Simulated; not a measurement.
# EuCuP (P6_3/mmc): the equilibrium volume, part 2 of 2

At what volume is EuCuP (P6_3/mmc) free of pressure?

DFT PBE, scalar-relativistic, plane waves, PAW. Earlier steps stand in the parts before.

## (3) Relaxing cell and atoms

input.yaml reads:

```yaml
crystal:
  lattice:
    - [4.05279571, 0.0, 0.0]
    - [-2.02639785, 3.50982404, 0.0]
    - [0.0, 0.0, 8.31693253]
  atoms:
    - { symbol: Cu, position: [0.6666666667, 0.3333333333, 0.25] }
    - { symbol: Cu, position: [0.3333333333, 0.6666666667, 0.75] }
    - { symbol: Eu, position: [0.0, 0.0, 0.0], spin: 7.41 }
    - { symbol: Eu, position: [0.0, 0.0, 0.5], spin: 7.41 }
    - { symbol: P, position: [0.6666666667, 0.3333333333, 0.75] }
    - { symbol: P, position: [0.3333333333, 0.6666666667, 0.25] }
basis:
  ecutwfc: 420
kpoints:
  mp_grid: { grid: [9, 9, 4] }
hamiltonian:
  xc: pbe
scf:
  occupations: { method: gaussian, width: 0.05 }
  lower_state_search: "off"
output:
  forces: true
  stress: true
  eigenvalues: true
  populations: true
  hubbard: { sites: [{ species: Eu, l: f }] }
  write_density: true
  write_potential: true
  elf: true
  volumetric_format: npy
magnetization:
  spin_polarized: true
relax:
  adjacent_minimum: "off"
  f_tol: 0.005
  max_steps: 80
  cell: { stress_tol: 0.05 }
```

Command:

```sh
dft run input.yaml --threads 8 --pin off --max-ram 14336MiB --backend cpu --events-out ev --progress --plain --runs-dir out
```

Output:

```text
Warning: RAYON_NUM_THREADS=8 ignored (pool sized by the plan → 8); use --threads N
Eu: projections on atomic orbitals take those of the free atom [Kr 4d10] 4f7 5s2 5p6 5d0 6s2, of charge +0.00 (hamiltonian.pseudopotentials.projection_atoms); the dataset's partial waves leave at most 1.0e-3 of an orbital's norm unspanned inside its sphere
Engine: dft, x86_64-unknown-linux-gnu
Pseudopotentials: kind: paw
Pseudopotential: Cu, paw, valence charge 19, recommended cutoff 420 eV (normal), Cu.paw
Pseudopotential: Eu, paw, valence charge 17, recommended cutoff 420 eV (normal), Eu.paw
Pseudopotential: P, paw, valence charge 5, recommended cutoff 420 eV (normal), P.paw
Functional definition: PBE
  parameter kappa = 0.804
  parameter beta = 0.06672455060314922
  exchange = pbe_x(kappa = kappa, mu = beta*pi^2/3)
  correlation = pbe_c(beta = beta)
Crystal: 6 atoms, lattice volume = 118.305 Å³
Basis set: ecut = 420 eV, 2307 PW (Γ), exchange–correlation on 60×60×120 points (8 copies of the dense FFT grid, shifted against one another)
Bands: 59, of which v1, the nominal top of the filled ones, is band 41 counted from 1 (40 counted from 0)
Symmetry: 24 space group operations
Space group: P63/mmc (ITA 194), of the structure as read, at distance tolerance 4.9e-5 Å
Magnetic group: BNS 194.263 (UNI 1493), of the structure as read, at distance tolerance 4.9e-5 Å
k-points: 36 of 324
Non-local potential: Cu, projectors of the file, l = 0: 3, l = 1: 2, l = 2: 3, l = 3: 1
Non-local potential: Eu, projectors of the file, l = 0: 3, l = 1: 2, l = 2: 2, l = 3: 3
Non-local potential: P, projectors of the file, l = 0: 2, l = 1: 2, l = 2: 2
PAW form: soft (Blöchl's): semilocal exchange-correlation on the pseudo side does not see the compensation charge
PAW one-centre angular grid: Cu, 590 points (default); XC on 64 Gauss nodes
PAW one-centre angular grid: Eu, 590 points (default); XC on 64 Gauss nodes
PAW one-centre angular grid: P, 110 points (default); XC on 64 Gauss nodes
Initial density: superposition of atomic densities (chi_scale 0.1, normalization cell)
Starting moments: Σ|m| = 14.82 μB on 2 of 6 sites
Initial wavefunctions: pseudopotential atomic-orbital guess
Functional: x = pbe(κ = 0.804, μ = 0.2195149727645171), c = pbe(β = 0.06672455060314922)
SCF iter   1: F=—  HF=-32301.957516 eV  |F-HF|=—  |Δ(HF+E_count)|=         —  Δρ=2.99e-1 (↑2.99e-1 ↓2.27e-1)  dr2=8.85e1  dr2_m=5.20e1  M=14.817 μB ∫|m|=15.770 μB  β_m=1.00  ethr=3.10e-3  ⟨swp⟩=6.5  Hψ=15923  notcnv=0  defer=11
preconditioner: auto → Kerker (q_TF=auto, 2.567 Å⁻¹)  [metal: Δε(μ)=0.008 eV  Ē_g=8.632 eV  σ=0.050 eV  W_gap=0.09  n_scr=36 (ndim 8)  ℏωp=26.9 eV  f_vac=0.000  D(μ)=3.98/eV (n_scr^D=36)]
spin=Collinear: Kerker preconditioning applied to the charge; magnetization (m = ρ↑ − ρ↓) channel mixes plain (no charge-response kernel on spin).
SCF iter   2: F=—  HF=-32288.461703 eV  |F-HF|=—  |Δ(HF+E_count)|=    1.35e1  Δρ=8.50e-2 (↑8.50e-2 ↓6.17e-2)  dr2=1.46e1  dr2_m=2.58e-1  M=13.905 μB ∫|m|=14.159 μB  β_m=0.30  ethr=3.10e-3  ⟨swp⟩=4.0  Hψ=12494  notcnv=0  defer=353
SCF iter   3: F=—  HF=-32293.323425 eV  |F-HF|=—  |Δ(HF+E_count)|=    4.86e0  Δρ=5.72e-2 (↑5.72e-2 ↓1.65e-2)  dr2=2.27e0  dr2_m=1.28e0  M=14.043 μB ∫|m|=14.627 μB  β_m=1.00  ethr=3.10e-3  ⟨swp⟩=3.2  Hψ=9801  notcnv=0  defer=375
SCF iter   4: F=—  HF=-32295.948407 eV  |F-HF|=—  |Δ(HF+E_count)|=    2.62e0  Δρ=2.69e-2 (↑2.69e-2 ↓1.00e-2)  dr2=1.27e0  dr2_m=1.49e-1  M=14.037 μB ∫|m|=14.435 μB  β_m=1.00  ethr=2.77e-3  ⟨swp⟩=2.7  Hψ=6499  notcnv=0  defer=394
SCF iter   5: F=—  HF=-32299.059691 eV  |F-HF|=—  |Δ(HF+E_count)|=    3.11e0  Δρ=1.47e-1 (↑1.47e-1 ↓8.75e-3)  dr2=2.30e1  dr2_m=5.95e0  M=12.077 μB ∫|m|=12.256 μB  β_m=0.30  ethr=1.55e-3  ⟨swp⟩=4.1  Hψ=11351  notcnv=0  defer=385
SCF iter   6: F=—  HF=-32298.915591 eV  |F-HF|=—  |Δ(HF+E_count)|=   1.44e-1  Δρ=1.84e-2 (↑1.84e-2 ↓1.62e-2)  dr2=3.04e-1  dr2_m=2.30e-1  M=14.015 μB ∫|m|=14.310 μB  β_m=1.00  ethr=1.55e-3  ⟨swp⟩=3.8  Hψ=9141  notcnv=0  defer=348
SCF iter   7: F=—  HF=-32299.471125 eV  |F-HF|=—  |Δ(HF+E_count)|=   5.56e-1  Δρ=3.02e-2 (↑3.02e-2 ↓7.32e-3)  dr2=1.11e0  dr2_m=2.14e-1  M=14.039 μB ∫|m|=14.465 μB  β_m=1.00  ethr=3.70e-4  ⟨swp⟩=3.4  Hψ=9320  notcnv=0  defer=364
SCF iter   8: F=—  HF=-32300.016151 eV  |F-HF|=—  |Δ(HF+E_count)|=   5.45e-1  Δρ=2.51e-2 (↑2.51e-2 ↓6.01e-3)  dr2=8.28e-1  dr2_m=1.33e-1  M=14.037 μB ∫|m|=14.406 μB  β_m=1.00  ethr=3.70e-4  ⟨swp⟩=2.7  Hψ=8036  notcnv=0  defer=362
SCF iter   9: F=—  HF=-32300.140781 eV  |F-HF|=—  |Δ(HF+E_count)|=   1.25e-1  Δρ=1.22e-2 (↑1.22e-2 ↓3.31e-3)  dr2=2.10e-1  dr2_m=3.33e-2  M=14.037 μB ∫|m|=14.362 μB  β_m=0.30  ethr=3.70e-4  ⟨swp⟩=3.1  Hψ=7186  notcnv=0  defer=362
Mixer restart at iter 9: flushing history
spin-set hold released at iteration 9 (site moments contracting): the magnetisation degrees of freedom join the quasi-Newton model from the next iteration; the mixer history was flushed
SCF iter  10: F=—  HF=-32300.197101 eV  |F-HF|=—  |Δ(HF+E_count)|=   5.63e-2  Δρ=1.25e-2 (↑1.25e-2 ↓2.51e-3)  dr2=1.14e-1  dr2_m=5.78e-2  M=13.962 μB ∫|m|=14.230 μB  β_m=0.27  ethr=2.56e-4  ⟨swp⟩=3.4  Hψ=6851  notcnv=0  defer=373
SCF iter  11: F=—  HF=-32300.206217 eV  |F-HF|=—  |Δ(HF+E_count)|=   9.12e-3  Δρ=5.56e-3 (↑5.56e-3 ↓2.76e-3)  dr2=5.95e-2  dr2_m=5.98e-3  M=14.035 μB ∫|m|=14.355 μB  β_m=0.35  ethr=1.39e-4  ⟨swp⟩=2.7  Hψ=6065  notcnv=0  defer=368
SCF iter  12: F=—  HF=-32300.239369 eV  |F-HF|=—  |Δ(HF+E_count)|=   3.32e-2  Δρ=1.82e-3 (↑1.62e-3 ↓1.82e-3)  dr2=7.05e-3  dr2_m=9.23e-4  M=14.028 μB ∫|m|=14.349 μB  β_m=0.29  ethr=7.26e-5  ⟨swp⟩=2.4  Hψ=6654  notcnv=0  defer=368
SCF iter  13: F=—  HF=-32300.246163 eV  |F-HF|=—  |Δ(HF+E_count)|=   6.79e-3  Δρ=1.98e-3 (↑1.98e-3 ↓7.41e-4)  dr2=1.74e-3  dr2_m=1.86e-3  M=14.029 μB ∫|m|=14.357 μB  β_m=0.64  ethr=8.60e-6  ⟨swp⟩=2.5  Hψ=7356  notcnv=0  defer=356
SCF iter  14: F=—  HF=-32300.247605 eV  |F-HF|=—  |Δ(HF+E_count)|=   1.44e-3  Δρ=1.49e-3 (↑1.49e-3 ↓3.95e-4)  dr2=1.93e-3  dr2_m=7.45e-4  M=14.030 μB ∫|m|=14.373 μB  β_m=0.70  ethr=2.12e-6  ⟨swp⟩=2.0  Hψ=6936  notcnv=0  defer=356
SCF iter  15: F=—  HF=-32300.247622 eV  |F-HF|=—  |Δ(HF+E_count)|=   1.66e-5  Δρ=2.46e-4 (↑2.46e-4 ↓1.47e-4)  dr2=8.11e-5  dr2_m=2.24e-5  M=14.032 μB ∫|m|=14.387 μB  β_m=0.82  ethr=2.12e-6  ⟨swp⟩=2.2  Hψ=5662  notcnv=0  defer=356
SCF iter  16: F=—  HF=-32300.247646 eV  |F-HF|=—  |Δ(HF+E_count)|=   2.42e-5  Δρ=1.26e-4 (↑1.26e-4 ↓2.49e-5)  dr2=2.07e-5  dr2_m=4.25e-6  M=14.033 μB ∫|m|=14.392 μB  β_m=0.91  ethr=9.89e-8  ⟨swp⟩=2.2  Hψ=5821  notcnv=0  defer=356
SCF iter  17: F=—  HF=-32300.247645 eV  |F-HF|=—  |Δ(HF+E_count)|=   7.43e-7  Δρ=5.15e-5 (↑5.15e-5 ↓1.23e-5)  dr2=4.15e-6  dr2_m=6.19e-7  M=14.033 μB ∫|m|=14.393 μB  β_m=0.86  ethr=2.53e-8  ⟨swp⟩=1.0  Hψ=3903  notcnv=0  defer=356
SCF iter  18: F=—  HF=-32300.247645 eV  |F-HF|=—  |Δ(HF+E_count)|=   2.61e-7  Δρ=5.88e-6 (↑5.88e-6 ↓3.53e-6)  dr2=1.44e-7  dr2_m=9.44e-9  M=14.033 μB ∫|m|=14.393 μB  β_m=0.93  ethr=5.06e-9  ⟨swp⟩=1.3  Hψ=3959  notcnv=0  defer=356
SCF iter  19: F=-32300.247645 eV  HF=-32300.247645 eV  |F-HF|=3.80e-8  |Δ(HF+E_count)|=   1.59e-9  Δρ=4.89e-6 (↑4.89e-6 ↓9.94e-7)  dr2=3.71e-8  dr2_m=5.98e-9  M=14.033 μB ∫|m|=14.393 μB  ethr=1.22e-10  ⟨swp⟩=18.7  Hψ=33059  notcnv=0
SCF 1 converged in 19 iterations: F = -32300.247645 eV  dr2 = 3.71e-8
relax step   1: F+E_penalty+E_count = -32300.24764501 eV  Δ(F+E_penalty+E_count) = +0.000e0 eV  max|allowed force component| = 2.220e-16 eV/Å  Δτ_max = 0.0000 Å  P = -0.732 GPa  Ω = 118.305 Å³  (19 SCF iters, dr2 threshold 1.00e-7 eV, accepted)
[... 19 lines left out ...]
relax step   2: F+E_penalty+E_count = -32300.25255771 eV  Δ(F+E_penalty+E_count) = -4.913e-3 eV  max|allowed force component| = 1.079e-16 eV/Å  Δτ_max = 0.0000 Å  P = +0.276 GPa  Ω = 116.417 Å³  energy of the carried Pulay correction = +7.897e-4 eV  (10 SCF iters, dr2 threshold 6.00e-7 eV, accepted)
[... 13 lines left out ...]
relax step   3: F+E_penalty+E_count = -32300.25297241 eV  Δ(F+E_penalty+E_count) = -4.147e-4 eV  max|allowed force component| = 2.220e-16 eV/Å  Δτ_max = 0.0000 Å  P = -0.007 GPa  Ω = 116.929 Å³  energy of the carried Pulay correction = +5.743e-4 eV  (8 SCF iters, dr2 threshold 4.47e-7 eV, accepted)
[... 14 lines left out ...]
relax step   4: F+E_penalty+E_count = -32300.25238409 eV  Δ(F+E_penalty+E_count) = +5.883e-4 eV  max|allowed force component| = 1.850e-16 eV/Å  Δτ_max = 0.0000 Å  P = -0.007 GPa  Ω = 116.929 Å³  stress off target by 8.12e-3 GPa  SCF on the basis re-selected at this cell (its energy is not comparable with the rows above)  (8 SCF iters)
basis re-selected at this cell: Δ(F+E_penalty+E_count) = +5.883e-4 eV, ΔP = -0.000 GPa vs the last step (what re-selecting the basis moved, of the pressure what is left beyond the Pulay correction that the steps carried, after the strain that the cell walked since its last selection, with what the two solves' SCF thresholds leave and, on support functions, any second-order correction that the steps lacked; it is no measure of the basis error at this ecutwfc). This SCF's stress stands 8.12e-3 GPa from its target on what of the cell is left free (relax.cell.stress_tol is 5.00e-2 GPa) and its largest allowed force component is 1.85e-16 eV/Å (relax.f_tol is 5.00e-3 eV/Å): within both
SCF converged after 8 iterations
Magnetization: 14.0247 μB (48.0123 up, 33.9877 down)
Absolute magnetization: 14.3790 μB (∫|ρ↑−ρ↓|, with the PAW one-centre terms)
Spin contamination: 0.0712 ħ² per cell (⟨S²⟩ above its minimum at these occupations)
Per-site moments (μB) at R_I (Å): [(-0.007456668246978657, 0.964749402936135), (-0.007456668246979301, 0.964749402936135), (6.731113059353141, 1.2847937274640249), (6.731113059353149, 1.2847937274640246), (-0.05434572411186881, 0.964749402936135), (-0.05434572411186913, 0.964749402936135)]
Free energy (F): -32300.252384 eV
Harris-Foulkes:  -32300.252384 eV  (|F-HF|=1.82e-11)
Internal energy: -32300.248760 eV  (E = F + TS)
E sigma→0 (E₀):  -32300.250572 eV
Entropy (-TS):   -0.003624 eV (-0.604 meV/atom)
Fermi energy:    12.762609 eV
--- Per-component energies (eV) ---
  E_band       = -788.595716
  E_kinetic    = 1456.299771
  E_local      = -14252.593431  (includes V_loc(G=0)·N_el)
  E_nonlocal   = 1772.518411
  E_hartree    = 6175.402207
  E_xc         = -664.802111
  E_vxc        = -769.174645  (∫ρ·V_xc dr)
  E_paw        = -17228.918251  (= ΣΔE_a)
  E_vpaw       = -1346.450964  (= ΣTr[D̂ρ^β])
  E_aug_tail   = 0.000566  (compensation charges beyond the density's cutoff)
  E_ewald      = -9558.155921
  E_smearing   = -0.003624  (= −TS)
  E_closure    = -0.000000  (closes the sum)
  Σ components = -32300.252384   (vs F -32300.252384, Δ=0.00e0)
--- Forces (eV/Å), atoms counted from 1 ---
  atom   1  Cu    -0.00000000     0.00000000     0.00000000
  atom   2  Cu     0.00000000    -0.00000000     0.00000000
  atom   3  Eu    -0.00000000     0.00000000     0.00000000
  atom   4  Eu     0.00000000     0.00000000     0.00000000
  atom   5  P      0.00000000     0.00000000     0.00000000
  atom   6  P      0.00000000    -0.00000000     0.00000000
  max |Σ_I F_I| component: 3.70e-17 eV/Å
--- Stress (GPa, compression-positive) ---
       -0.005801       0.000000       0.000000
        0.000000      -0.005801       0.000000
        0.000000       0.000000      -0.008116
  P = ⅓ Tr σ = -0.0066 GPa (-0.066 kbar)
--- Band table (eV; the first three rows and the last of 72) ---
  k-point 0 ↑: bands = ["-100.3483", "-100.3483", "-57.7280", "-57.7280", "-57.7153", "-57.7153", "-57.7153", "-57.7153", "-28.4053", "-28.3988", "-7.3758", "-7.1322", "-7.0687", "-7.0687", "-7.0504", "-7.0504", "1.2360", "2.1029", "7.7878", "8.1141", "8.1141", "8.3484", "8.3484", "8.9837", "9.3063", "9.3063", "9.4814", "9.4814", "9.5752", "10.8355", "12.0375", "12.0375", "12.0848", "12.0848", "12.2403", "12.3642", "12.4583", "12.4623", "12.4623", "12.4973", "12.4973", "12.5311", "12.5319", "12.5358", "12.5358", "12.8222", "12.9318", "13.5352", "13.5352", "14.0040", "14.2867", "14.2867", "14.7628", "14.7930", "14.7930", "16.1776", "16.8046", "16.8046", "17.6153"]
[... 3 lines left out ...]
--- Relaxed structure (3 steps of the walk, 3 accepted, 1 SCFs on fresh bases) ---
  F+E_penalty+E_count = -32300.25238409 eV   max|allowed force component| = 1.850e-16 eV/Å   (the final SCF, on the basis selected at the relaxed cell)
  cell:  # Å, volume = 116.9287 Å³
    - [4.050896927168789, -2.8853986716246775e-9, 0.0]
    - [-2.0254484610855656, 3.5081796484831917, 0.0]
    - [0.0, 0.0, 8.22788599726274]
  atoms:
    - { symbol: Cu, position: [0.6666666666666665, 0.3333333333333332, 0.24999999999999997] }
    - { symbol: Cu, position: [0.3333333333333333, 0.6666666666666665, 0.7499999999999998] }
    - { symbol: Eu, position: [-4.0188935031322645e-35, -4.5727124843173314e-35, -7.537999354655738e-39] }
    - { symbol: Eu, position: [-6.022459421986724e-35, -6.401797478369972e-35, 0.49999999999999994] }
    - { symbol: P, position: [0.6666666666666665, 0.3333333333333332, 0.7499999999999998] }
    - { symbol: P, position: [0.3333333333333333, 0.6666666666666665, 0.24999999999999997] }
--- Löwdin populations: 6 sites ---
  site symbol       q [e]    m [muB]
     0     Cu     18.3223    -0.0090
     1     Cu     18.3223    -0.0090
     2     Eu     17.0926     7.0942
     3     Eu     17.0926     7.0942
     4      P      5.4115    -0.1090
     5      P      5.4115    -0.1090
  spilling = 0.004233 (of n_electrons = 82.000000)
--- Occupation matrices: 2 shells (Löwdin-built; ε = 2.00e-2, provisional) ---
  Eu2 f_4F: site group D3d (-3m)
  Eu2 f_4F up     Tr n = 6.7531  λ = 0.942 0.942 0.945 0.976 0.980 0.980 0.988  [3× y(3x2-y2) 0.29 Eu(0.67) | 4× x(x2-3y2) 0.25 Eu(0.50)]
  Eu2 f_4F dn     Tr n = 0.0389  λ = 0.002 0.003 0.006 0.006 0.006 0.008 0.008  [7× z3 0.14 Eu(0.57)]
  Eu3 f_4F: site group D3d (-3m)
  Eu3 f_4F up     Tr n = 6.7531  λ = 0.942 0.942 0.945 0.976 0.980 0.980 0.988  [3× y(3x2-y2) 0.29 Eu(0.67) | 4× x(x2-3y2) 0.25 Eu(0.50)]
  Eu3 f_4F dn     Tr n = 0.0389  λ = 0.002 0.003 0.006 0.006 0.006 0.008 0.008  [7× z3 0.14 Eu(0.57)]
  Tr n, λ and their labels are of the run-group-symmetrised matrices; stabiliser: 24 of 48 elements of G0×{1,Θ} (closed), max defect 5.6e-15 at τ = 4.2e-3
```

It took 14 s on 8 threads of AMD EPYC 9B14 (Zen 4), shared host; peak memory 0.95 GiB.

The steps of the relaxation:

| step | energy from step 1 (meV/atom) | largest force component (eV/Å) | pressure (GPa) | volume (Å³/atom) |
| --- | --- | --- | --- | --- |
| 1 | 0.0 | 0.000 | -0.73 | 19.718 |
| 2 | -0.8 | 0.000 | 0.28 | 19.403 |
| 3 | -0.9 | 0.000 | -0.01 | 19.488 |
| 4 | -0.8 | 0.000 | -0.01 | 19.488 |

Step 1 is the start. Step 4 repeats the geometry before it on a plane-wave basis chosen anew for the final cell, which shifts the energy by +0.1 meV/atom. The run keeps the 24 symmetry operations that it found, so it can't reach a distortion that breaks them.

Read off: volume 19.488 Å³/atom, pressure -0.01 GPa, no gap, spin moments in the atoms' spheres Eu 6.73; P -0.05 μB.

## (4) The cell, before and after

The cell before and after:

| cell as typed | before | after | change |
| --- | --- | --- | --- |
| a (Å) | 4.053 | 4.051 | 0 % |
| b (Å) | 4.053 | 4.051 | 0 % |
| c (Å) | 8.317 | 8.228 | -1.1 % |
| volume (Å³/atom) | 19.718 | 19.488 | -1.2 % |
| shortest distance (Å) | 2.340 | 2.339 | 0 % |
| space group | P6_3/mmc | P6_3/mmc | same |

## (5) Outcome

This closing draws on all 2 parts. Changes of volume or cell count from the first structure of part 1.

```
               quantity                                                                       value
                 volume                                                              19.488 Å³/atom
               pressure                                                                   -0.01 GPa
      conventional cell  a = 4.051 Å, b = 4.051 Å, c = 8.228 Å, α = 90.00°, β = 90.00°, γ = 120.00°
        gap on the mesh                                                                none (metal)
spin moments in spheres                                                         Eu 6.73; P -0.05 μB
```

In words: Over the 2 runs shown the cell moved from 19.72 to 19.49 Å³/atom, a change of -1.2 %, where the pressure is zero within 0.01 GPa. No U acts on the 4f shell, so its levels can lie too near the Fermi level. Spin–orbit coupling is left out, though the cell holds Eu; it splits the 4f levels.
